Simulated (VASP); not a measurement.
**Cu3O2: single point with PBEsol**

Crystal: Cu3O2.

```xyz
5
Lattice="-2.0230 2.0230 3.6736 2.0230 -2.0230 3.6736 2.0230 2.0230 -3.6736" Properties=species:S:1:pos:R:3 pbc="T T T"
Cu    0.0593    0.0371   -0.0039
Cu    0.0112    1.9641    1.8003
Cu    2.0288    0.0310    1.8790
O    -0.0155    2.0425    0.0007
O     2.0125    0.0113    0.0417
```

The cell comes from a database or a generator and needn't be the stable form of this composition.

The cell isn't the ideal one: atoms moved at random, drawn with an rms of 0.05 Å.

```
Program             : VASP 6.6.1
Task                : single point
Functional          : PBEsol
Potentials or basis : VASP PAW PBE potentials, release 64 (Cu, O)
Cutoff              : 520 eV
k mesh              : 9 × 9 × 9
Occupations         : fermi-dirac, width 0.05 eV
Spin                : no spin polarisation
```

* Pressure: -4.6 GPa
* Largest force: 1.267 eV/Å
* Band gap on the k mesh: none (metal or under the smearing width)

Forces on the atoms (eV/Å):
```
Cu  -0.564 -0.230  0.025
Cu   0.016  0.185  1.253
Cu   0.027 -0.035 -0.654
O    0.057  0.096  0.025
O    0.465 -0.015 -0.650
```

Stress tensor (GPa, compression positive):
```
-4.61 -0.08  0.10
-0.08 -3.28  0.10
 0.10  0.10 -5.98
```

Levels at points of the mesh, in eV from the Fermi level:
| k point | band 20 | band 21 | band 22 | band 23 | band 24 | band 25 | band 26 | band 27 |
| --- | --- | --- | --- | --- | --- | --- | --- | --- |
| (0.00, 0.00, 0.00) | -1.46 | -0.79 | -0.74 | 0.36 | 0.46 | 5.11 | 5.15 | 6.85 |

Wall time 3.6 min on 2 MPI ranks on Intel(R) Xeon(R) 6975P-C (Granite Rapids), on a shared host, peak memory 0.6 GiB a rank.

Caveat: the PAW data sets were made with another functional, which shifts forces and pressure a little; an odd number of electrons without spin polarisation forces a metal; a magnetic or distorted state may lie lower; the run has no spin polarisation; semilocal functionals often make such compounds metallic where correlation or magnetic order opens a gap, which also shifts bond lengths.
